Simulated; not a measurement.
# TlCl (Pm-3m): a series of runs, part 2 of 3

The steps go on from the part before.

## Step 3: Relaxation of cell and atoms, BLYP

Contents of input.yaml:

```yaml
crystal:
  lattice:
    - [3.834, 0.0, 0.0]
    - [0.0, 3.834, 0.0]
    - [0.0, 0.0, 3.834]
  atoms:
    - { symbol: Tl, position: [0.0, 0.0, 0.0] }
    - { symbol: Cl, position: [0.5, 0.5, 0.5] }
hamiltonian:
  xc: blyp
  pseudopotentials: { kind: paw }
kpoints:
  mp_grid: { grid: [7, 7, 7] }
scf:
  occupations: { method: fermi_dirac, width: 0.05 }
output:
  forces: true
  stress: true
relax:
  f_tol: 0.01
  max_steps: 40
  cell: { stress_tol: 0.05 }
```

Potentials or basis: built-in PAW.

Command:

```console
$ dft run input.yaml --threads 2 --pin off --max-ram 5632MiB --backend cpu --events-out ev --progress --plain --runs-dir out
```

The log of the run:

```text
Warning: RAYON_NUM_THREADS=2 ignored (pool sized by the plan → 2); use --threads N
Engine: dft, x86_64-unknown-linux-gnu
Pseudopotentials: kind: paw
Pseudopotential: Tl, paw, valence charge 13, recommended cutoff 420 eV (normal), Tl.paw
Pseudopotential: Cl, paw, valence charge 7, recommended cutoff 420 eV (normal), Cl.paw
Functional definition: BLYP
  parameter beta = 0.0042
  parameter a = 0.04918
  parameter b = 0.132
  parameter c = 0.2533
  parameter d = 0.349
  exchange = b88_x(beta = beta)
  correlation = lyp_c(a = a, b = b, c = c, d = d)
Crystal: 2 atoms, lattice volume = 56.358 Å³
Basis set: ecut = 420 eV, 1141 PW (Γ), exchange–correlation on 54×54×54 points (8 copies of the dense FFT grid, shifted against one another)
Bands: 14, of which v1, the nominal top of the filled ones, is band 10 counted from 1 (9 counted from 0)
Symmetry: 48 space group operations
Space group: Pm-3m (ITA 221), of the structure as read, at distance tolerance 3.8e-5 Å
k-points: 20 of 343
Non-local potential: Tl, projectors of the file, l = 0: 2, l = 1: 2, l = 2: 2, l = 3: 1
Non-local potential: Cl, projectors of the file, l = 0: 2, l = 1: 2, l = 2: 2
PAW form: soft (Blöchl's): semilocal exchange-correlation on the pseudo side does not see the compensation charge
PAW frozen core: Tl, regenerated for the run's functional, and the local potential with it (the file was generated under x = pbe(κ = 0.804, μ = 0.2195149727645171), c = pbe(β = 0.06672455060314922))
PAW frozen core: Cl, regenerated for the run's functional, and the local potential with it (the file was generated under x = pbe(κ = 0.804, μ = 0.2195149727645171), c = pbe(β = 0.06672455060314922))
PAW one-centre angular grid: Tl, 590 points (default); XC on 64 Gauss nodes
PAW one-centre angular grid: Cl, 110 points (default); XC on 64 Gauss nodes
Initial density: superposition of atomic densities (neutral atoms: chi_scale 0, normalization atom), corrected by the library's trained network
Initial wavefunctions: pseudopotential atomic-orbital guess
Functional: x = b88, c = lyp
SCF iter   1: F=—  HF=-12558.679518 eV  |F-HF|=—  |Δ(HF+E_count)|=         —  Δρ=5.75e-3  dr2=2.13e-2  ethr=1.77e-3  ⟨swp⟩=6.0  Hψ=1566  notcnv=0
[... 25 lines left out ...]
Basis set: ecut = 420 eV, 1237 PW (Γ), exchange–correlation on 54×54×54 points (8 copies of the dense FFT grid, shifted against one another)
iter 1 solved again at ethr=1.73e-5 eV; its pass at ethr=3.10e-3 eV (dr2=3.46e-3 eV) is discarded
SCF iter   1: F=—  HF=-12558.757277 eV  |F-HF|=—  |Δ(HF+E_count)|=         —  Δρ=1.34e-3  dr2=3.40e-3  ethr=1.73e-5  ⟨swp⟩=1.0  Hψ=1892  notcnv=0
preconditioner: auto → Resta (q_TF=auto, 2.247 Å⁻¹)  ε∞=3.5  [insulator: Δε(μ)=2.791 eV  Ē_g=13.095 eV  σ=0.050 eV  W_gap=1.00  n_scr=18 (ndim 8)  ℏωp=20.8 eV  f_vac=0.000  D(μ)=0.00/eV (n_scr^D=0)  ε∞_Penn≈3.5]
SCF iter   2: F=—  HF=-12558.756208 eV  |F-HF|=—  |Δ(HF+E_count)|=   1.07e-3  Δρ=6.92e-4  dr2=6.40e-4  ethr=1.70e-5  ⟨swp⟩=1.9  Hψ=317  notcnv=0
SCF iter   3: F=—  HF=-12558.755953 eV  |F-HF|=—  |Δ(HF+E_count)|=   2.56e-4  Δρ=2.48e-4  dr2=7.25e-5  ethr=3.20e-6  ⟨swp⟩=1.9  Hψ=343  notcnv=0
SCF iter   4: F=—  HF=-12558.755940 eV  |F-HF|=—  |Δ(HF+E_count)|=   1.24e-5  Δρ=4.47e-5  dr2=1.05e-6  ethr=3.62e-7  ⟨swp⟩=2.1  Hψ=380  notcnv=0
SCF iter   5: F=-12558.755941 eV  HF=-12558.755941 eV  |F-HF|=1.15e-8  |Δ(HF+E_count)|=   1.11e-6  Δρ=1.31e-5  dr2=1.03e-7  ethr=1.00e-9  ⟨swp⟩=4.0  Hψ=956  notcnv=0
SCF 3 converged in 5 iterations: F = -12558.755941 eV  dr2 = 1.03e-7
relax step   3: F+E_penalty+E_count = -12558.75594147 eV  Δ(F+E_penalty+E_count) = -1.119e-2 eV  max|allowed force component| = 1.874e-30 eV/Å  Δτ_max = 0.0000 Å  P = +0.251 GPa  Ω = 64.034 Å³  energy of the carried Pulay correction = -9.745e-4 eV  (5 SCF iters, dr2 threshold 2.00e-7 eV, accepted)
Crystal: 2 atoms, lattice volume = 64.892 Å³
Basis set: ecut = 420 eV, 1309 PW (Γ), exchange–correlation on 54×54×54 points (8 copies of the dense FFT grid, shifted against one another)
iter 1 solved again at ethr=2.08e-6 eV; its pass at ethr=3.10e-3 eV (dr2=4.15e-4 eV) is discarded
SCF iter   1: F=—  HF=-12558.756633 eV  |F-HF|=—  |Δ(HF+E_count)|=         —  Δρ=4.16e-4  dr2=3.31e-4  ethr=2.08e-6  ⟨swp⟩=2.0  Hψ=1796  notcnv=0
preconditioner: auto → Resta (q_TF=auto, 2.242 Å⁻¹)  ε∞=3.5  [insulator: Δε(μ)=2.772 eV  Ē_g=13.066 eV  σ=0.050 eV  W_gap=1.00  n_scr=18 (ndim 8)  ℏωp=20.6 eV  f_vac=0.000  D(μ)=0.00/eV (n_scr^D=0)  ε∞_Penn≈3.5]
SCF iter   2: F=—  HF=-12558.756529 eV  |F-HF|=—  |Δ(HF+E_count)|=   1.04e-4  Δρ=2.09e-4  dr2=6.10e-5  ethr=1.66e-6  ⟨swp⟩=1.9  Hψ=325  notcnv=0
SCF iter   3: F=—  HF=-12558.756514 eV  |F-HF|=—  |Δ(HF+E_count)|=   1.50e-5  Δρ=7.75e-5  dr2=6.90e-6  ethr=3.05e-7  ⟨swp⟩=2.5  Hψ=391  notcnv=0
SCF iter   4: F=-12558.756512 eV  HF=-12558.756512 eV  |F-HF|=9.83e-8  |Δ(HF+E_count)|=   2.12e-6  Δρ=1.31e-5  dr2=8.81e-8  ethr=7.87e-10  ⟨swp⟩=3.0  Hψ=1121  notcnv=0
SCF 4 converged in 4 iterations: F = -12558.756512 eV  dr2 = 8.81e-8
relax step   4: F+E_penalty+E_count = -12558.75651189 eV  Δ(F+E_penalty+E_count) = -5.704e-4 eV  max|allowed force component| = 8.875e-31 eV/Å  Δτ_max = 0.0000 Å  P = +0.003 GPa  Ω = 64.892 Å³  energy of the carried Pulay correction = -1.076e-3 eV  (4 SCF iters, dr2 threshold 1.57e-7 eV, accepted)
Initial wavefunctions: pseudopotential atomic-orbital guess (no wavefunctions were taken with the density)
iter 1 solved again at ethr=5.23e-6 eV; its pass at ethr=3.10e-3 eV (dr2=1.05e-3 eV) is discarded
SCF iter   1: F=—  HF=-12558.757289 eV  |F-HF|=—  |Δ(HF+E_count)|=         —  Δρ=1.48e-4  dr2=2.75e-6  ethr=5.23e-6  ⟨swp⟩=2.5  Hψ=2165  notcnv=0
eigensolver tolerance schedule: the retry pair's looser diagonalisation over-reported the residual by 379.02 of it (diagonalisation noise at 1.78 of the residual, at the tolerance the schedule requests for it); recorded, not acted on — ethr = c·dr2/N_el stays at c = 1.0e-1
preconditioner: auto → Resta (q_TF=auto, 2.242 Å⁻¹)  ε∞=3.5  [insulator: Δε(μ)=2.759 eV  Ē_g=13.070 eV  σ=0.050 eV  W_gap=1.00  n_scr=18 (ndim 8)  ℏωp=20.6 eV  f_vac=0.000  D(μ)=0.00/eV (n_scr^D=0)  ε∞_Penn≈3.5]
SCF iter   2: F=—  HF=-12558.757332 eV  |F-HF|=—  |Δ(HF+E_count)|=   4.28e-5  Δρ=7.41e-5  dr2=5.73e-7  ethr=1.38e-8  ⟨swp⟩=2.0  Hψ=479  notcnv=0
SCF iter   3: F=—  HF=-12558.757352 eV  |F-HF|=—  |Δ(HF+E_count)|=   2.06e-5  Δρ=1.74e-5  dr2=5.44e-8  ethr=2.86e-9  ⟨swp⟩=3.0  Hψ=480  notcnv=0
SCF iter   4: F=—  HF=-12558.757353 eV  |F-HF|=—  |Δ(HF+E_count)|=   6.35e-7  Δρ=3.85e-6  dr2=3.16e-9  ethr=2.72e-10  ⟨swp⟩=2.0  Hψ=384  notcnv=0
SCF iter   5: F=—  HF=-12558.757353 eV  |F-HF|=—  |Δ(HF+E_count)|=   2.24e-8  Δρ=6.16e-7  dr2=2.51e-10  ethr=1.58e-11  ⟨swp⟩=2.1  Hψ=371  notcnv=0
SCF iter   6: F=—  HF=-12558.757353 eV  |F-HF|=—  |Δ(HF+E_count)|=  7.48e-10  Δρ=1.56e-7  dr2=2.08e-11  ethr=1.25e-12  ⟨swp⟩=2.0  Hψ=480  notcnv=0
SCF iter   7: F=-12558.757353 eV  HF=-12558.757353 eV  |F-HF|=5.46e-12  |Δ(HF+E_count)|=    0.00e0  Δρ=1.69e-8  dr2=1.65e-13  ethr=1.00e-12  ⟨swp⟩=5.0  Hψ=1040  notcnv=0
SCF 5 converged in 7 iterations: F = -12558.757353 eV  dr2 = 1.65e-13
relax step   5: F+E_penalty+E_count = -12558.75735312 eV  Δ(F+E_penalty+E_count) = -8.412e-4 eV  max|allowed force component| = 4.520e-31 eV/Å  Δτ_max = 0.0000 Å  P = -0.005 GPa  Ω = 64.892 Å³  stress off target by 4.81e-3 GPa  SCF on the basis re-selected at this cell (its energy is not comparable with the rows above)  (7 SCF iters)
basis re-selected at this cell: Δ(F+E_penalty+E_count) = -8.412e-4 eV, ΔP = -0.008 GPa vs the last step (what re-selecting the basis moved, of the pressure what is left beyond the Pulay correction that the steps carried, after the strain that the cell walked since its last selection, with what the two solves' SCF thresholds leave and, on support functions, any second-order correction that the steps lacked; it is no measure of the basis error at this ecutwfc). This SCF's stress stands 4.81e-3 GPa from its target on what of the cell is left free (relax.cell.stress_tol is 5.00e-2 GPa) and its largest allowed force component is 4.52e-31 eV/Å (relax.f_tol is 1.00e-2 eV/Å): within both
SCF converged after 7 iterations
Free energy (F): -12558.757353 eV
Harris-Foulkes:  -12558.757353 eV  (|F-HF|=5.46e-12)
Internal energy: -12558.757353 eV  (E = F + TS)
E sigma→0 (E₀):  -12558.757353 eV
Fermi energy:    5.012296 eV
--- Per-component energies (eV) ---
  E_band       = -61.046227
  E_kinetic    = 491.115816
  E_local      = -1292.897337  (includes V_loc(G=0)·N_el)
  E_nonlocal   = 345.488012
  E_hartree    = 458.893144
  E_xc         = -334.145995
  E_vxc        = -258.803626  (∫ρ·V_xc dr)
  E_paw        = -10857.380596  (= ΣΔE_a)
  E_vpaw       = -263.735496  (= ΣTr[D̂ρ^β])
  E_aug_tail   = 0.000123  (compensation charges beyond the density's cutoff)
  E_ewald      = -1369.704382
  E_core_change = -0.126137  (= ΣΔE_core)
  E_smearing   = -0.000000  (= −TS)
  E_closure    = -0.000000  (closes the sum)
  Σ components = -12558.757353   (vs F -12558.757353, Δ=0.00e0)
--- Forces (eV/Å), atoms counted from 1 ---
  atom   1  Tl    -0.00000000    -0.00000000    -0.00000000
  atom   2  Cl     0.00000000    -0.00000000    -0.00000000
  max |Σ_I F_I| component: 9.37e-31 eV/Å
--- Stress (GPa, compression-positive) ---
       -0.004807       0.000000      -0.000000
        0.000000      -0.004807      -0.000000
       -0.000000       0.000000      -0.004807
  P = ⅓ Tr σ = -0.0048 GPa (-0.048 kbar)
--- Relaxed structure (4 steps of the walk, 4 accepted, 1 SCFs on fresh bases) ---
  F+E_penalty+E_count = -12558.75735312 eV   max|allowed force component| = 4.520e-31 eV/Å   (the final SCF, on the basis selected at the relaxed cell)
  cell:  # Å, volume = 64.8916 Å³
    - [4.0184901047257195, 1.2037062152420228e-34, 1.925929944387236e-34]
    - [1.2037062152420228e-34, 4.0184901047257195, 0.0]
    - [3.2098832406453932e-34, 0.0, 4.0184901047257195]
  atoms:
    - { symbol: Tl, position: [-9.9419310074758e-36, -8.566231809497365e-48, 2.093038106836635e-36] }
    - { symbol: Cl, position: [0.5, 0.5, 0.5] }
```

Run time: 7.7 s. Hardware: 2 threads of Intel Xeon at 2.50GHz (Skylake/Cascade Lake), shared host; peak memory 0.34 GiB.

Results:

| Quantity | Value |
| --- | --- |
| Free energy | -12558.7574 eV |
| Relaxed volume | 32.45 Å³/atom |
| Relaxed cell | a = 4.018 Å, b = 4.018 Å, c = 4.018 Å, α = 90.00°, β = 90.00°, γ = 90.00° |
| Space group after relaxing (to 0.05 Å) | Pm-3m (No. 221) |
| Energy gained by relaxing | 41.8 meV/atom |
| Ionic steps | 5 |
| Pressure after relaxing | 0.0 GPa |
| Band gap on the k mesh | 2.76 eV |

Step by step:
```csv
step,energy change (eV),largest force (eV/Å),volume (Å³)
1,0.0000,0.0000,56.36
2,-0.0710,0.0000,61.35
3,-0.0822,0.0000,64.03
4,-0.0827,0.0000,64.89
5,-0.0836,0.0000,64.89
```

Final structure:
```xyz
2
Lattice="4.0185 0.0000 0.0000 0.0000 4.0185 0.0000 0.0000 0.0000 4.0185" Properties=species:S:1:pos:R:3 pbc="T T T"
Tl    0.0000    0.0000    0.0000
Cl    2.0092    2.0092    2.0092
```

Caveat: the volume moved by over 15 %; odd divisions of the mesh miss points on the zone boundary, where band edges often lie, so the gap on the mesh can be too wide; the plane-wave basis is chosen anew once the cell has moved, so the energies of steps on either side of that aren't comparable; spin-orbit coupling is left out, which as a rule narrows the gap of such compounds by several tenths of an eV; the volume moved by +15 % from the deposited cell, more than functionals usually miss; the PAW data sets come from PBE, with cores solved anew for the run's functional, which leaves a small shift of forces and pressure. Zero-point motion and thermal expansion aren't in these numbers.

## Step 4: Single point, PBE

Contents of input.yaml:

```yaml
crystal:
  lattice:
    - [3.834, 0.0, 0.0]
    - [0.0, 3.834, 0.0]
    - [0.0, 0.0, 3.834]
  atoms:
    - { symbol: Tl, position: [0.0, 0.0, 0.0] }
    - { symbol: Cl, position: [0.5, 0.5, 0.5] }
hamiltonian:
  xc: pbe
  pseudopotentials: { kind: paw }
kpoints:
  mp_grid: { grid: [7, 7, 7] }
scf:
  occupations: { method: gaussian, width: 0.012 }
output:
  forces: true
  stress: true
  eigenvalues: true
```

Potentials or basis: built-in PAW.

Command:

```console
$ dft run input.yaml --threads 2 --pin off --max-ram 5632MiB --backend cpu --events-out ev --progress --plain --runs-dir out
```

The log of the run:

```text
Warning: RAYON_NUM_THREADS=2 ignored (pool sized by the plan → 2); use --threads N
Engine: dft, x86_64-unknown-linux-gnu
Pseudopotentials: kind: paw
Pseudopotential: Tl, paw, valence charge 13, recommended cutoff 420 eV (normal), Tl.paw
Pseudopotential: Cl, paw, valence charge 7, recommended cutoff 420 eV (normal), Cl.paw
Functional definition: PBE
  parameter kappa = 0.804
  parameter beta = 0.06672455060314922
  exchange = pbe_x(kappa = kappa, mu = beta*pi^2/3)
  correlation = pbe_c(beta = beta)
Crystal: 2 atoms, lattice volume = 56.358 Å³
Basis set: ecut = 420 eV, 1141 PW (Γ), exchange–correlation on 54×54×54 points (8 copies of the dense FFT grid, shifted against one another)
Bands: 14, of which v1, the nominal top of the filled ones, is band 10 counted from 1 (9 counted from 0)
Symmetry: 48 space group operations
Space group: Pm-3m (ITA 221), of the structure as read, at distance tolerance 3.8e-5 Å
k-points: 20 of 343
[... 30 lines left out ...]
  E_nonlocal   = 346.413758
  E_hartree    = 422.032794
  E_xc         = -338.475652
  E_vxc        = -264.498994  (∫ρ·V_xc dr)
  E_paw        = -10820.953567  (= ΣΔE_a)
  E_vpaw       = -265.662418  (= ΣTr[D̂ρ^β])
  E_aug_tail   = 0.000124  (compensation charges beyond the density's cutoff)
  E_ewald      = -1435.613851
  E_smearing   = -0.000000  (= −TS)
  E_closure    = -0.000000  (closes the sum)
  Σ components = -12525.598682   (vs F -12525.598682, Δ=0.00e0)
--- Forces (eV/Å), atoms counted from 1 ---
  atom   1  Tl    -0.00000000     0.00000000    -0.00000000
  atom   2  Cl     0.00000000     0.00000000     0.00000000
  max |Σ_I F_I| component: 1.02e-29 eV/Å
--- Stress (GPa, compression-positive) ---
        1.284616      -0.000000       0.000000
        0.000000       1.284616       0.000000
        0.000000       0.000000       1.284616
  P = ⅓ Tr σ = 1.2846 GPa (12.846 kbar)
--- Band table (eV; the first three rows and the last of 20) ---
  k-point 0: bands = ["-8.5720", "-4.7312", "-4.7312", "-4.4863", "-4.4863", "-4.4863", "0.6617", "3.6820", "3.6820", "3.6820", "13.0058", "13.0058", "13.0343", "13.0343"]
  k-point 1: bands = ["-8.5271", "-4.7285", "-4.6979", "-4.5018", "-4.5018", "-4.4849", "0.4787", "3.7584", "3.7584", "3.8504", "11.2012", "12.7923", "12.7923", "13.1281"]
  k-point 2: bands = ["-8.4223", "-4.7223", "-4.6256", "-4.5361", "-4.5361", "-4.4817", "0.0950", "3.9377", "3.9377", "4.3455", "9.1606", "12.2530", "12.2530", "13.4662"]
  k-point 19: bands = ["-8.0500", "-4.6573", "-4.6573", "-4.6324", "-4.4322", "-4.4322", "2.5755", "3.1704", "3.1704", "3.2885", "7.9903", "7.9903", "8.5203", "17.3086"]
```

Wall time 2.3 s (2 threads of Intel Xeon at 2.50GHz (Skylake/Cascade Lake), shared host); peak memory 0.32 GiB.

Results:

```yaml
Free_energy: -12525.5987 eV
Pressure: 1.3 GPa
Band_gap_on_the_k_mesh: 2.54 eV, direct
```

Caveat: odd divisions of the mesh miss points on the zone boundary, where band edges often lie, so the gap on the mesh can be too wide; spin-orbit coupling is left out, which as a rule narrows the gap of such compounds by several tenths of an eV. As with any semilocal functional, this PBE gap is likely too small.

(Part 2 of 3 ends here.)
